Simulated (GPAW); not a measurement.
Here is a GPAW 26.7.0 calculation.

Contents of run.py:

```python
import numpy as np
from ase import Atoms
from ase.dft.bandgap import bandgap
from ase.io import write
from gpaw import GPAW, PW
from gpaw.response.df import DielectricFunction

atoms = Atoms(['Sn', 'S'],
              cell=[[0.0, 3.243227635, 3.243227635],
                    [3.243227635, 0.0, 3.243227635],
                    [3.243227635, 3.243227635, 0.0]],
              scaled_positions=[[0.0, 0.0, 0.0],
                                [0.25, 0.25, 0.25]],
              pbc=True)

calc = GPAW(mode=PW(400),
            xc='PBE',
            kpts={'size': (6, 6, 6), 'gamma': True},
            occupations={'name': 'fermi-dirac', 'width': 0.001},
            nbands=19,
            convergence={'density': 1e-06},
            maxiter=150,
            txt='gpaw.txt')
atoms.calc = calc
energy = atoms.get_potential_energy()
calc.write('gs.gpw')
write('result.traj', atoms)
print(f'Energy: {energy:.6f} eV')
print('Fermi level:', round(calc.get_fermi_level(), 4), 'eV')
print(f'Gap: {bandgap(calc)[0]:.4f} eV, direct: {bandgap(calc, direct=True)[0]:.4f} eV')

for size in [(18, 18, 18)]:
    name = 'x'.join(str(n) for n in size)
    dense = calc.fixed_density(kpts={'size': size, 'gamma': True},
                               nbands=36, convergence={'bands': 30, 'eigenstates': 1e-7},
                               update_fermi_level=True, txt=f'dense-{name}.txt')
    dense.write(f'{name}.gpw', mode='all')
    df = DielectricFunction(f'{name}.gpw', frequencies=np.array([0.0]), hilbert=False, eta=0.001,
                            ecut=80, nbands=30, intraband=False, txt=f'df-{name}.txt')
    for xc in ['RPA']:
        for direction in ['x', 'y', 'z', [0, 1, 1], [1, 0, 1], [1, 1, 0]]:
            e0, e = df.get_macroscopic_dielectric_constant(xc=xc, direction=direction)
            print(f'{name} {xc} {direction}: {e0:.4f} without, {e:.4f} with local fields')
```

Potentials or basis: GPAW PAW data sets (gpaw-data 1.2.1), pw.

The run is started by

```sh
$ OMP_NUM_THREADS=1 python run.py
```

(1) Predict the electronic dielectric tensor (diagonal).

(2) What does it give for the band gap on the k mesh?

Answers

(1) 9.51.

(2) 0.25 eV, indirect (least direct gap 0.69 eV).

Caveat: the gap is small at this level, which inflates the dielectric constant; the long-wavelength limit can be off by a per cent or two; spin-orbit coupling is left out, which moves the levels of the heavy elements.

Time and hardware: the GPAW run behind this (2 atoms in its input) needed 8.5 min (wall time) on one thread of Intel Xeon at 2.5 GHz (Skylake/Cascade Lake). The host was shared with other jobs, which can slow a run.
